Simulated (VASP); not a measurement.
AgPt3 under changes of volume

One of the cells (15.126 Å³/atom); the others are scaled copies at fixed shape and fractional positions:

```xyz
4
Lattice="3.9258 0.0000 0.0000 0.0000 3.9258 0.0000 0.0000 0.0000 3.9258" Properties=species:S:1:pos:R:3 pbc="T T T"
Pt    1.9629    1.9629    0.0000
Pt    1.9629    0.0000    1.9629
Pt    0.0000    1.9629    1.9629
Ag    0.0000    0.0000    0.0000
```

```yaml
Program: VASP 6.6.1
Functional: PBEsol
Potentials_or_basis: VASP PAW PBE potentials, release 64 (Pt, Ag)
Cutoff: 520 eV
k_mesh: 7 × 7 × 7
Occupations: fermi-dirac, width 0.05 eV
Spin: no spin polarisation
```

```csv
volume (Å³/atom),energy over the lowest point (meV/atom),pressure (GPa)
13.940,105.08,28.1
14.237,60.14,20.4
14.533,?,?
15.126,0.00,2.2
15.423,0.18,-2.4
15.720,8.49,-6.6
```

Question: What does the run at 14.533 Å³/atom give?

Answer: Energy over the lowest point 28.66 meV/atom; pressure 13.6 GPa.

Worked out: A Birch-Murnaghan fit of order 3 (a polynomial in V^(-2/3)) to the other rows has its minimum at 15.27 Å³/atom with B0 = V·E''(V) = 242 GPa and B' = 5.4. It gives 28.74 meV/atom at 14.533 Å³/atom, against the run's 28.66, and -dE/dV = 13.7 GPa, against 13.6.

Energies are extrapolated to zero smearing.

Caveats: the PAW data sets were made with another functional, which shifts forces and pressure a little.

Timing: 6 timed runs behind this (PBEsol equation of state; inputs of 4 atoms) needed 33 to 48 s of wall time each (median 46 s), on one MPI rank of Intel Xeon Platinum 8175M (Skylake/Cascade Lake). Launch command: `mpirun -np 1 vasp_std > vasp.out`. The hosts were shared with other jobs.
